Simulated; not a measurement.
Runs of the program on Sb. The structure is tetragonal, space group I4/mmm (No. 139). Conventional cell: a = 3.153 Å, b = 3.153 Å, c = 5.424 Å, α = 90.00°, β = 90.00°, γ = 90.00°. Around Sb (site symmetry 4/mmm) lie 12 Sb at 3.15 to 3.51 Å. This isn't the form of Sb at room conditions, which is rhombohedral.

```tsv
task	level	cell	smearing	gap on the mesh (eV)	pressure (GPa)	relaxed volume (Å³/atom)
single point	PBE	as given	gaussian 0.025 eV	none	1.8	-
relaxation of cell and atoms	PBEsol+D3(BJ)	relaxed	fermi-dirac 0.05 eV	none	0.0	25.07
relaxation of cell and atoms	PBEsol+D4	relaxed	fermi-dirac 0.05 eV	none	0.0	25.57
relaxation of cell and atoms	PBE+D3(BJ)	relaxed	fermi-dirac 0.05 eV	none	0.0	(a)
single point	PBE	as given	gaussian 0.027 eV	none	1.8	-
single point	PBE	as given	gaussian 0.026 eV	none	1.8	-
relaxation of cell and atoms	revPBE+D3(BJ)	relaxed	fermi-dirac 0.05 eV	none	0.0	25.58
relaxation of cell and atoms	revPBE+D4	relaxed	fermi-dirac 0.05 eV	none	0.0	25.94
single point	PBE	as given	gaussian 0.028 eV	none	1.8	-
relaxation of cell and atoms	RPBE+D4	relaxed	fermi-dirac 0.05 eV	none	0.0	(c)
relaxation of cell and atoms	PBE+D4	relaxed	fermi-dirac 0.05 eV	none	0.0	26.31
relaxation of cell and atoms	RPBE+D3(BJ)	relaxed	fermi-dirac 0.05 eV	none	0.0	(b)
```

Alike in all rows: potentials or basis built-in PAW; no spin polarisation; k mesh 12 × 12 × 12; cutoff (eV) 420.

Estimate the missing entries.

(a) 26.29; (b) 19.96; (c) 25.79.

Caveats: the plane-wave basis is chosen anew once the cell has moved, so the energies of steps on either side of that aren't comparable (some runs); pairwise dispersion overbinds metals, which lowers pressure and volume (some runs); the PAW data sets come from PBE, with cores solved anew for the run's functional, which leaves a small shift of forces and pressure (some runs); the volume moved by over 15 % (some runs).

A k mesh can miss the band edges, and the runs leave out spin-orbit coupling on Sb.

A gap of «none» marks a metal or a gap under the smearing width.

Timing: 12 timed runs behind this needed 2.3 to 48 s of wall time each (median 19 s), on 2 threads of Arm Neoverse N1. For example: PBE single point (4 runs), 2.3 to 3.2 s each; revPBE+D3(BJ) cell relaxation, 19 s; revPBE+D4 cell relaxation, 19 s; PBEsol+D4 cell relaxation, 19 s; RPBE+D4 cell relaxation, 20 s; RPBE+D3(BJ) cell relaxation, 48 s. Launch command: `dft run input.yaml --threads 2 --pin off --max-ram 5632MiB --backend cpu --events-out ev --progress --plain --runs-dir out`. This isn't a like-for-like benchmark. The hosts were shared, so the times are rough. The program was a development build.
